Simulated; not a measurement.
A relaxed cell of SnIr is given with its symmetry left out. It was relaxed at this level from a cell as deposited in COD.

Computed with DFT PBE, scalar-relativistic, plane waves, PAW. Cutoff 420 eV, Γ-centred mesh, Gaussian smearing, no spin polarisation.

```yaml
crystal:
  lattice:
    - [4.03263, 0.00000, 0.00000]
    - [-2.01631, 3.49236, 0.00000]
    - [0.00000, 0.00000, 5.65953]
  atoms:
    - { symbol: Sn, position: [0.33333, 0.66667, 0.25000] }
    - { symbol: Sn, position: [0.66667, 0.33333, 0.75000] }
    - { symbol: Ir, position: [0.00000, 0.00000, 0.00000] }
    - { symbol: Ir, position: [0.00000, 0.00000, 0.50000] }
```

The zero of energy is the elements' standard structures at the same level; no fitted shifts are applied. The references include grey tin.

(1) Find its symmetry and describe it.

(2) What is its formation energy per atom?

(3) Is it a metal?

Answers

(1) P6_3/mmc (No. 194), the nickel arsenide type. Conventional cell: a = 4.033 Å, c = 5.660 Å. Sn is surrounded by 6 Ir at 2.72 Å; around Ir lie 6 Sn at 2.72 Å and 2 Ir at 2.83 Å.

(2) −0.20 eV/atom. A negative formation energy is needed for stability but isn't enough: competing phases decide.

(3) Yes, bands cross the Fermi level on the 12×12×8 mesh.

The last run used a 12×12×8 mesh (in the run's order of axes) for its 4-atom cell and Gaussian smearing of 0.10 eV. These runs have no spin–orbit coupling, which can matter for Ir. A later test with randomly moved atoms came back to the same energy, though modes that don't fit the test's cell weren't probed.

Wall times with 4 atoms in the input, where recorded: PBE single point (2 runs), 2.4 to 9.5 s each; PBE cell relaxation (2 runs), 14 to 49 s each. They ran on one thread of Arm Neoverse V2. Launch command: `dft run input.yaml --threads 1 --pin off --max-ram 2560MiB --backend cpu --events-out ev --progress --plain --runs-dir out`. Each time covers all that its run computed. The hosts were shared, and the program was a development build.
